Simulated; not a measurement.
# WN₂: a line through an energy map

One table from this session's results is given with a row withheld; the runs are named, their logs left out.

Computed with an electronic-structure code (DFT PBEsol+D3(BJ), scalar-relativistic, plane waves, PAW, unless a step's input says otherwise).

16 further runs of the same task are left out: 16 set aside as unsound or not needed.

**The starting structure**

It takes space group R-3m (No. 166, trigonal). Conventional cell: a = 2.983 Å, b = 2.983 Å, c = 13.801 Å, α = 90.00°, β = 90.00°, γ = 120.00°. W (site symmetry -3m) is surrounded by 6 N at 2.01 Å. Around N (site symmetry 3m) lie 3 W at 2.01 Å.

Structure file:

```cif
data_structure
_symmetry_space_group_name_H-M 'P 1'
_symmetry_Int_Tables_number 1
_cell_length_a 4.9120
_cell_length_b 4.9120
_cell_length_c 4.9120
_cell_angle_alpha 35.350
_cell_angle_beta 35.350
_cell_angle_gamma 35.350
_cell_volume 35.44
loop_
_atom_site_label
_atom_site_type_symbol
_atom_site_fract_x
_atom_site_fract_y
_atom_site_fract_z
_atom_site_occupancy
W1 W 0.00000 0.00000 0.00000 1
N1 N 0.25819 0.25819 0.25819 1
N2 N 0.74181 0.74181 0.74181 1
```

This cell was relaxed beforehand with the same method: volume 11.81 Å³/atom, gap on the mesh none (metal).

**What is varied**

The energy is mapped over two homogeneous strains (x along [1 0 0], y along [1 2 0], z along [0 0 1] of the conventional cell).

- strain +e along x and -e along y: 7 values from −7.00 to 7.00 %
- strain +e along z and -e/2 along x and y: 7 values from −4.00 to 4.00 %

Nothing else is relaxed (fractional coordinates fixed). Energies count from the relaxed crystal. Points are written as (first, second).

The first run:

Contents of input.yaml:

```yaml
crystal:
  lattice:
    - [1.4765152587, 0.8925906556, 4.477411319]
    - [-1.4765152587, 0.8925906556, 4.477411319]
    - [0.0, -1.7851813113, 4.4774113189]
  atoms:
    - { symbol: W, position: [0.0, 0.0, 0.0] }
    - { symbol: "N", position: [0.2581856177, 0.2581856177, 0.2581856177] }
    - { symbol: "N", position: [0.7418143823, 0.7418143823, 0.7418143823] }
basis:
  ecutwfc: 520.0
kpoints:
  mp_grid: { grid: [15, 15, 15] }
hamiltonian:
  xc: pbesol
  dispersion: d3bj
scf:
  occupations: { method: gaussian, width: 0.15 }
output:
  forces: true
  stress: true
  eigenvalues: true
```

On the command line:

```sh
$ dft run input.yaml --threads 1 --pin off --max-ram 2048MiB --backend cpu --events-out ev --progress --plain --runs-dir out
```

Among the steps run: Grid point (−2.33 %, −2.67 %); Point (−2.33 %, −1.33 %); Point (−2.33 %, 0.00 %); Grid point (−2.33 %, 1.33 %); Grid point (−2.33 %, 2.67 %); Point (−2.33 %, 4.00 %).

One table of the session follows, with a row left open; its other results are not shown here.

It belongs to the step «The line in numbers». 

| strain +e along z and -e/2 along x and y (%) | energy (meV/atom) | slope (meV/atom per %) | pressure (GPa) | largest force on an atom (eV/Å) |
| --- | --- | --- | --- | --- |
| −4.00 | 34 | −8.0 | −4.4 | 0.307 |
| −2.67 | 25 | −5.3 | −2.8 | 0.295 |
| −1.33 | 20 | −2.3 | −1.1 | 0.292 |
| 0.00 | ? | ? | ? | ? |
| 1.33 | 22 | 4.1 | 2.7 | 0.320 |
| 2.67 | 30 | 7.5 | 4.7 | 0.352 |
| 4.00 | 42 | 11.1 | 6.8 | 0.393 |

**Question.** Estimate the row for strain +e along z and -e/2 along x and y (%) = 0.00.

Worked estimate for «energy (meV/atom)». A straight line through the neighbours (−1.33, 20) and (1.33, 22) gives 20 + (22 − 20) × (0.00 − −1.33) / (1.33 − −1.33) = 21; a parabola fitted to 4 rows on both sides gives 19.

**Answer.** energy (meV/atom): 19; slope (meV/atom per %): 0.8; pressure (GPa): 0.8; largest force on an atom (eV/Å): 0.300. In «energy (meV/atom)» the line misses by +2 and the parabola by +0.

Energies count from the relaxed crystal. Rows without a step come from runs not printed here or follow by symmetry. Slopes come from the forces (and the stress, where the cell changes), not from differences of energies.

What this shows: Along the line the energy is lowest at 0.00 %, 19 meV/atom from the zero. Divided by the reference volume, that is a stiffness of about 320 GPa for this pattern of strain, with the ions clamped. The highest point computed, at 4.00 %, lies 23 meV/atom above the lowest.

Time and hardware: 8 timed runs behind this (inputs of 3 atoms) took 15 s to 13 min of wall time each (median 16 s), on one thread of Intel Xeon 6975P-C (Granite Rapids). Of these: PBEsol+D3(BJ) single point (6 runs), 15 to 16 s each; PBEsol+D3(BJ) cell relaxation, 49 s. Each time covers all that its run computed. The hosts were shared, and the program was a development build.
